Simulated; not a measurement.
## AgI: excitons and shallow donors from band masses and screening

All numbers below come from DFT PBE+D3(BJ), scalar-relativistic, plane waves, PAW.

Plane waves to 420 eV, a k mesh through Γ of 6×6×6 on the computed 4-atom cell and Gaussian smearing (0.02 eV); no spin polarisation.

Relaxed cell: P4/nmm, a = 4.391 Å, b = 4.391 Å, c = 6.240 Å, α = 90.00°, β = 90.00°, γ = 90.00°, 4 atoms in the primitive cell. This form isn't the usual stable structure of the compound.

The calculation gives a Kohn–Sham gap of 1.25 eV, an electron mass of 0.197 mₑ and a hole mass of 0.405 mₑ (harmonic means over x, y, z and over the bands degenerate at each edge), and ε∞ = 6.69 (independent particles, mean of the diagonal). Masses and screening differ among the axes, which the isotropic model averages.

Estimate the binding energy and radius of a Wannier–Mott exciton and of a shallow donor, and say whether the hydrogenic model can hold.

The reduced mass is μ = mₙmₕ/(mₙ + mₕ) = 0.132 mₑ, with mₙ and mₕ the band masses. With E_b = 13.606 eV × μ/ε² and a = 0.529 Å × ε/μ (μ in mₑ) the exciton has E_b = 40 meV and a = 27 Å. For a donor μ is the electron mass: 60 meV and 18.0 Å. The exciton's radius is 6 times the shortest lattice vector (4.39 Å), so the continuum picture is reasonable. In a polar crystal the ions screen too, so a state bound more weakly than an optical phonon feels the larger static constant, which lowers the energy and widens the orbit. The other way, the small Kohn–Sham gap and the missing local fields make ε∞ too large and the masses tend to be too light, which underbinds.

Spin-orbit coupling is left out, which matters for the bands of heavy elements.

Cost: 4 runs of about 2.6 core-minutes in all, on Intel Xeon 6975P-C (Granite Rapids) (shared hosts).